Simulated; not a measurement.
# SiC: how the settings move a relaxation

Question: which choices in the input matter for SiC?

Program: an electronic-structure code. Level of theory: reference: DFT, PBEsol, PAW with the program's default frozen-core files, scalar-relativistic; relaxation of cell and atoms. These are calculated values, not measurements.

1 further run of the same task is left out (set aside as unsound or not needed).

**1. The system as given**

Symmetry: P6_3mc, No. 186, hexagonal system. The conventional cell has a = 3.076 Å, b = 3.076 Å, c = 5.048 Å, α = 90.00°, β = 90.00°, γ = 120.00°. Around Si (site symmetry 3m) lie 4 C at 1.87 to 1.94 Å. C (site symmetry 3m) is surrounded by 4 Si at 1.87 to 1.94 Å.

Coordinates:

```
CELL_PARAMETERS angstrom
3.07600 0.00000 0.00000
-1.53800 2.66389 0.00000
0.00000 0.00000 5.04800
ATOMIC_POSITIONS crystal
Si 0.33333 0.66667 0.00000
Si 0.66667 0.33333 0.50000
C 0.33333 0.66667 0.38500
C 0.66667 0.33333 0.88500
```

**2. The reference run**

File input.yaml:

```yaml
crystal:
  lattice:
    - [3.07599999998, 0.0, 0.0]
    - [-1.53799999999, 2.66389414203, 0.0]
    - [0.0, 0.0, 5.048]
  atoms:
    - { symbol: Si, position: [0.333333333333, 0.666666666667, 0.0] }
    - { symbol: Si, position: [0.666666666667, 0.333333333333, 0.5] }
    - { symbol: C, position: [0.333333333333, 0.666666666667, 0.385] }
    - { symbol: C, position: [0.666666666667, 0.333333333333, 0.885] }
kpoints:
  mp_grid: { grid: [14, 14, 8] }
scf:
  occupations: { method: fermi_dirac, width: 0.1 }
hamiltonian:
  xc: pbesol
  pseudopotentials: { kind: paw }
relax:
  f_tol: 0.002
  max_steps: 80
  cell: {}
output:
  forces: true
  stress: true
```

On the command line:

```
$ dft run input.yaml --threads 2 --pin off --max-ram 6144MiB --backend cpu --events-out ev --progress --plain --runs-dir out
```

**3. Variant: mp_grid.grid [8, 8, 6], occupations.method tetrahedron, accuracy low, width left out**

Changes to input.yaml since step 2:

```diff
@@ -11,5 +11,5 @@
 kpoints:
-  mp_grid: { grid: [14, 14, 8] }
+  mp_grid: { grid: [8, 8, 6] }
 scf:
-  occupations: { method: fermi_dirac, width: 0.1 }
+  occupations: { method: tetrahedron }
 hamiltonian:
@@ -24 +24,2 @@
   stress: true
+accuracy: low
```

**Question.** What will these runs give? Wanted: for each run, ending; energy change; pressure; gap; force.

As calculated:

| run | ending | energy change | pressure (GPa) | gap (eV) | force (eV/Å) | cycles | time |
| --- | --- | --- | --- | --- | --- | --- | --- |
| reference | converged | 0 | 0.0 | 2.21 | 0.00 | 30 | 17 s |
| 1: mp_grid.grid [8, 8, 6], occupations.method tetrahedron, accuracy low, width left out | converged | +0.3 meV/atom (σ→0) | 0.0 | 2.38 | 0.00 | 38 | 7 s |

**Reading.** Changing the k-point mesh, smearing and accuracy level moves the energy by +0.3 meV/atom (σ→0 values), and the gap on the mesh goes from 2.21 to 2.38 eV. More than one kind of setting changed, and this run alone doesn't tell their shares apart. A gap read on a mesh depends on which points the mesh holds, and a coarse mesh shifts the density too. Cost: 38 SCF cycles against 30, 7 s against 17 s.

The gaps are Kohn-Sham values of a semilocal functional, not quasiparticle or optical gaps. Such gaps usually fall short of the measured ones.

**Sources of the measured values.**

The hexagonal space group P6₃mc covers several stackings of SiC, so each value below belongs to the polytype named.

For 6H at 292 K, polarised infrared reflectance puts the E1(TO) mode at 797.5 cm⁻¹ and the LO mode for E ⊥ c at a wavelength of 10.26 µm [2]. The TO value is a one-oscillator fit to a gray crystal, with reflectance scaled to a 97% maximum; the colour is linked to impurities that should not affect the main band [2].

For E ∥ c, A1(TO) is fitted at 787.8 cm⁻¹; its position is hard to constrain but clearly below that for E ⊥ c [2]. The corresponding A1(LO) is 966.9 cm⁻¹ with one oscillator and 968.9 cm⁻¹ with four [2]. Compiled 6H dielectric constants along c are 10.03 (static) and 6.70 (high-frequency) [3]. Their ratio, about 1.5, matches the squared LO/TO frequency ratio; this is a consistency check rather than independent support, since static constants of SiC are commonly derived from phonon frequencies by this very relation.

The four-oscillator fit adds weak features at 836.0 (broad), 883.7 and 888.5 cm⁻¹; the source suggests that impurities are connected with the strength of the folded modes [2]. A synthetic moissanite gem shows a further weak mode at 970.0 cm⁻¹ for E ⊥ c, which the source finds consistent with zone folding [2].

Hard X-ray photoemission from n-type 4H wafers, through about 10 nm of annealed SiO₂ on the Si face, gives C 1s at 282.7 eV, alike for four annealing atmospheres [6]. For the N₂-annealed sample, Si 1s lies at 1840.5 ± 0.1 eV, and Si 2s at 151.8 and 151.9 ± 0.1 eV with 6 and 4 keV photons [6]. These energies depend on the Fermi level, so splittings compare better with theory than absolute positions.

Compiled 6H bond lengths are 1.886 Å (three bonds) and 1.894 Å (along the stacking axis) [7]. Compiled cyclotron-resonance masses for 6H are 0.66 ± 0.02 (perpendicular) and 1.85 ± 0.03 m₀ (parallel) for holes, and 0.48 ± 0.02 m₀ for electrons (perpendicular) [8].

The compiled 6H indirect gap, 3.02 eV, is labelled room temperature [4] but matches the known low-temperature excitonic gap. Zero-point motion and exciton binding both place such an edge below a static quasiparticle gap.

Raman lines of a natural 6H grain from siliceous breccia include A1(LO) at 963.0 ± 0.3 cm⁻¹, below both infrared results, and E2(TO) at 762.0 and 783.0 ± 0.3 cm⁻¹ [1]. The E2 lines are unusual, lying some 5 cm⁻¹ below their customary positions.

Several compiled values are doubtful. The 4H c axis of 10.053 Å [3] is roughly 0.3% short. The 6H expansion along a, 4.3 × 10⁻⁶ /K [5], is too high for room temperature, where about 3 × 10⁻⁶ /K is usual. The 4H exciton binding energy of 35 meV [9] compares with a usual 20 meV. The 6H "optical phonon energy" of 0.104 eV [10] falls between the zone-centre TO and LO energies and represents neither.

Sources

[1] "Insight into the structural, elastic and electronic properties of a new orthorhombic 6O-SiC polytype" (2020, doi:10.1038/s41598-020-64415-4)
[2] "Optical properties of silicon carbide for astrophysical applications I. New laboratory infrared reflectance spectra and optical constants" (2008, arXiv:0803.1210)
[3] a printed reference work, on basic parameters of silicon carbide polytypes
[4] a printed reference work, on semiconductor band gaps, excitons and lattice parameters
[5] a printed reference work, on material properties of III-nitride semiconductors and SiC
[6] "Effects of nitridation on SiC/SiO$_2$ structures studied by hard X-ray photoelectron spectroscopy" (2019, arXiv:1912.06592)
[7] a printed reference work, on structural, mechanical and thermal properties of silicon carbide polytypes
[8] a printed reference work, on effective masses and transport in group IV semiconductors
[9] a printed reference work, on zinc oxide ultraviolet photodetectors and wide-gap semiconductors
[10] a printed reference work, on MESFET devices and semiconductor material properties

Hardware used for the timed runs behind this: 2 threads of Arm Neoverse V1. The hosts were shared with other jobs. The program was a development build.
